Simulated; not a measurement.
The cell is COD entry 1538895, as deposited and not checked against the literature; nothing was relaxed.

An input for NaIn and the output that it gave: DFT, PBE, all-electron LAPW, scalar-relativistic.

```yaml
crystal:
  lattice:
    - [0.0, 3.666, 3.666]
    - [3.666, 0.0, 3.666]
    - [3.666, 3.666, 0.0]
  atoms:
    - { symbol: Na, position: [0.0, 0.0, 0.0] }
    - { symbol: Na, position: [0.25, 0.25, 0.25] }
    - { symbol: In, position: [0.5, 0.5, 0.5] }
    - { symbol: In, position: [0.75, 0.75, 0.75] }
kpoints:
  mp_grid: { grid: [9, 9, 9] }
  band_path:
    path:
      - [0.0, 0.0, 0.0]
      - [0.5, 0.0, 0.5]
      - [0.625, 0.25, 0.625]
      - [0.375, 0.375, 0.75]
      - [0.0, 0.0, 0.0]
      - [0.5, 0.5, 0.5]
      - [0.5, 0.25, 0.75]
      - [0.5, 0.0, 0.5]
    npoints: 8
scf:
  occupations: { method: fermi_dirac, width: 0.05 }
hamiltonian:
  xc: pbe
  pseudopotentials: { kind: all_electron, lapw: { basis_error: 0.001 } }
output:
  forces: true
  stress: true
  eigenvalues: true
  populations: true
  dos: { projected: true, de: 0.2, e_range: [-14, 8] }
```

What the program printed:

```
Na: projections on atomic orbitals take those of the free atom 1s2 2s2 2p6 3s1, of charge +0.00 (hamiltonian.pseudopotentials.projection_atoms)
In: projections on atomic orbitals take those of the free atom 1s2 2s2 2p6 3s2 3p6 3d10 4s2 4p6 4d10 5s2 5p1, of charge +0.00 (hamiltonian.pseudopotentials.projection_atoms)
LAPW: plane waves up to 7.061 Å⁻¹, error target 1.0e-3 eV per atom; small_component_spin mean_spin; Na in spheres of 1.587 Å, 9 of its electrons in bands, Dirac shells []; In in spheres of 1.587 Å, 21 of its electrons in bands, Dirac shells []
Engine: dft
Pseudopotentials: kind: all_electron
Pseudopotential: Na, LAPW, valence charge 9, Koelling and Harmon's equation, gaussian nucleus
Pseudopotential: In, LAPW, valence charge 21, Koelling and Harmon's equation, gaussian nucleus
Functional definition: PBE
  parameter kappa = 0.804
  parameter beta = 0.06672455060314922
  exchange = pbe_x(kappa = kappa, mu = beta*pi^2/3)
  correlation = pbe_c(beta = beta)
Crystal: 4 atoms, lattice volume = 98.539 Å³
Basis set: ecut = 189.94017145586625 eV, 561 PW (Γ), exchange–correlation at level 2
Bands: 36, of which v1, the nominal top of the filled ones, is band 30 counted from 1 (29 counted from 0)
Symmetry: 48 space group operations
Space group: Fd-3m (ITA 227), of the structure as read, at distance tolerance 4.6e-5 Å
k-points: 35 of 729
Non-local potential: Na, projectors of the file, none
Non-local potential: In, projectors of the file, none
Initial density: superposition of atomic densities (chi_scale 0.1, normalization cell, long waves kept (reshape's long-wave potential 0.00 eV rms))
Initial wavefunctions: plane waves of lowest kinetic energy (no species holds an atomic orbital)
Functional: x = pbe(κ = 0.804, μ = 0.2195149727645171), c = pbe(β = 0.06672455060314922)
iter 1 solved again at ethr=4.04e-4 eV; its pass at ethr=1.00e-1 eV (dr2=2.42e-1 eV) is discarded
SCF iter   1: F=—  HF=-328932.831506 eV  |F-HF|=—  |Δ(HF+E_count)|=         —  Δρ=1.04e-2  dr2=2.42e-1  ethr=4.04e-4  ⟨swp⟩=2.7  Hψ=8125  notcnv=0
preconditioner: auto → Kerker (q_TF=auto, 2.512 Å⁻¹)  [metal: Δε(μ)=0.055 eV  Ē_g=14.588 eV  σ=0.050 eV  W_gap=0.25  n_scr=26 (ndim 8)  ℏωp=19.8 eV  f_vac=0.000  D(μ)=0.79/eV (n_scr^D=0)]
SCF iter   2: F=—  HF=-328932.756170 eV  |F-HF|=—  |Δ(HF+E_count)|=   7.53e-2  Δρ=8.13e-3  dr2=1.98e-1  ethr=4.04e-4  ⟨swp⟩=2.0  Hψ=3733  notcnv=0
SCF iter   3: F=—  HF=-328932.726141 eV  |F-HF|=—  |Δ(HF+E_count)|=   3.00e-2  Δρ=5.77e-3  dr2=1.08e-1  ethr=3.29e-4  ⟨swp⟩=2.0  Hψ=3591  notcnv=0
SCF iter   4: F=—  HF=-328932.700804 eV  |F-HF|=—  |Δ(HF+E_count)|=   2.53e-2  Δρ=2.28e-3  dr2=1.97e-2  ethr=1.80e-4  ⟨swp⟩=2.0  Hψ=3781  notcnv=0
iter 5 solved again at ethr=1.05e-6 eV; its pass at ethr=3.29e-5 eV (dr2=6.27e-4 eV) is discarded
SCF iter   5: F=—  HF=-328932.696153 eV  |F-HF|=—  |Δ(HF+E_count)|=         —  Δρ=5.96e-4  dr2=6.25e-4  ethr=1.05e-6  ⟨swp⟩=2.0  Hψ=6214  notcnv=0
the basis was enlarged: its passes take 50.7 KiB over the memory plan, 1 of 1 planned eigensolver slots
SCF iter   6: F=—  HF=-328932.695575 eV  |F-HF|=—  |Δ(HF+E_count)|=   5.79e-4  Δρ=3.43e-4  dr2=1.73e-4  ethr=1.04e-6  ⟨swp⟩=2.0  Hψ=3591  notcnv=0
SCF iter   7: F=—  HF=-328932.695511 eV  |F-HF|=—  |Δ(HF+E_count)|=   6.34e-5  Δρ=2.07e-4  dr2=5.39e-5  ethr=2.88e-7  ⟨swp⟩=2.0  Hψ=3591  notcnv=0
SCF iter   8: F=—  HF=-328932.695529 eV  |F-HF|=—  |Δ(HF+E_count)|=   1.77e-5  Δρ=2.38e-5  dr2=8.25e-7  ethr=8.98e-8  ⟨swp⟩=2.0  Hψ=3591  notcnv=0
SCF iter   9: F=-328932.695529 eV  HF=-328932.695529 eV  |F-HF|=3.11e-8  |Δ(HF+E_count)|=   1.22e-7  Δρ=8.21e-6  dr2=8.28e-8  ethr=1.37e-9  ⟨swp⟩=2.5  Hψ=3626  notcnv=0
SCF 1 converged in 9 iterations: F = -328932.695529 eV  dr2 = 8.28e-8
NSCF: frozen V_eff on 57 k-points
SCF converged after 9 iterations
Free energy (F): -328932.695529 eV
Harris-Foulkes:  -328932.695529 eV  (|F-HF|=3.11e-8)
Internal energy: -328932.686751 eV  (E = F + TS)
E sigma→0 (E₀):  -328932.691140 eV
Entropy (-TS):   -0.008777 eV (-2.194 meV/atom)
Fermi energy:    9.119042 eV
--- Per-component energies (eV) ---
  E_band       = -1633.903263
  E_kinetic    = 344822.780220
  E_xc         = -9489.192013
  E_electrostatic = -664266.274958  (all electrons and nuclei)
  E_smearing   = -0.008777  (= −TS)
  E_closure    = 0.000000  (closes the sum)
  E_atoms      = -328924.393059  (free atoms, spherical and without spin; not in F)
  Σ components = -328932.695529   (vs F -328932.695529, Δ=0.00e0)
  Basis errors (estimates in eV, not in F): energy 1.7e-4 per atom: plane waves 1.3e-4 (6.7e-5 summed), levels above the bands 2.2e-38, relativity 2.2e-8, radial functions 4.3e-5, core shells 2.6e-9; eigenvalues (radial functions only) 7.6e-7; not estimated: angular momenta, meshes, grids; target (lapw.basis_error) 1.0e-3; muffin-tin radii Na 1.587 Å, In 1.587 Å
--- Forces (eV/Å), atoms counted from 1 ---
  atom   1  Na     0.00000000    -0.00000000    -0.00000000
  atom   2  Na     0.00000000     0.00000000     0.00000000
  atom   3  In    -0.00000000     0.00000000    -0.00000000
  atom   4  In    -0.00000000     0.00000000     0.00000000
  max |Σ_I F_I| component: 1.56e-17 eV/Å
--- Stress (GPa, compression-positive) ---
        1.409930      -0.000000      -0.000000
       -0.000000       1.409930      -0.000000
       -0.000000      -0.000000       1.409930
  P = ⅓ Tr σ = 1.4099 GPa (14.099 kbar)
--- Band table (eV; the first three rows and the last of 35) ---
  k-point 0: bands = ["-106.4112", "-106.4105", "-64.8869", "-64.8869", "-64.8869", "-64.8823", "-64.8823", "-64.8823", "-43.9177", "-43.9064", "-15.8636", "-15.8636", "-15.8636", "-15.8175", "-15.8175", "-15.8175", "-5.5773", "-5.5773", "-5.5773", "-5.5514", "-5.5514", "-5.3424", "-5.3424", "-5.3424", "-5.3211", "-5.3211", "1.0415", "8.5050", "9.7283", "9.7283", "9.7283", "10.5566", "10.5566", "10.5566", "12.1958", "14.0855"]
  k-point 1: bands = ["-106.4112", "-106.4105", "-64.8870", "-64.8870", "-64.8869", "-64.8824", "-64.8823", "-64.8823", "-43.9174", "-43.9066", "-15.8644", "-15.8644", "-15.8637", "-15.8176", "-15.8168", "-15.8168", "-5.5854", "-5.5854", "-5.5761", "-5.5406", "-5.5406", "-5.3503", "-5.3503", "-5.3444", "-5.3146", "-5.3146", "1.1405", "7.7245", "9.4450", "9.4450", "9.4827", "10.8897", "10.8897", "11.2106", "12.8568", "13.4629"]
  k-point 2: bands = ["-106.4111", "-106.4106", "-64.8870", "-64.8870", "-64.8867", "-64.8826", "-64.8822", "-64.8822", "-43.9167", "-43.9073", "-15.8662", "-15.8662", "-15.8639", "-15.8180", "-15.8150", "-15.8150", "-5.5955", "-5.5955", "-5.5729", "-5.5244", "-5.5244", "-5.3616", "-5.3616", "-5.3496", "-5.3062", "-5.3062", "1.4314", "6.4382", "9.0554", "9.0554", "9.1181", "11.2545", "11.2545", "12.2958", "13.2552", "13.2662"]
  k-point 34: bands = ["-106.4109", "-106.4108", "-64.8875", "-64.8874", "-64.8850", "-64.8843", "-64.8818", "-64.8818", "-43.9128", "-43.9113", "-15.8759", "-15.8745", "-15.8455", "-15.8369", "-15.8074", "-15.8063", "-5.6295", "-5.6248", "-5.5101", "-5.4751", "-5.4589", "-5.4245", "-5.4238", "-5.3927", "-5.2755", "-5.2718", "3.2766", "3.9772", "6.4836", "6.9485", "11.1083", "11.1815", "11.6697", "12.7283", "15.5313", "15.5592"]
--- Löwdin populations: 4 sites ---
  site symbol       q [e]
     0     Na     10.3027
     1     Na     10.3027
     2     In     49.6759
     3     In     49.6759
  spilling = 0.000357 (of n_electrons = 120.000000)
```

Cost: the run behind this (4 atoms in its input) took 22 s on one thread (processor not recorded). The program was a development build.
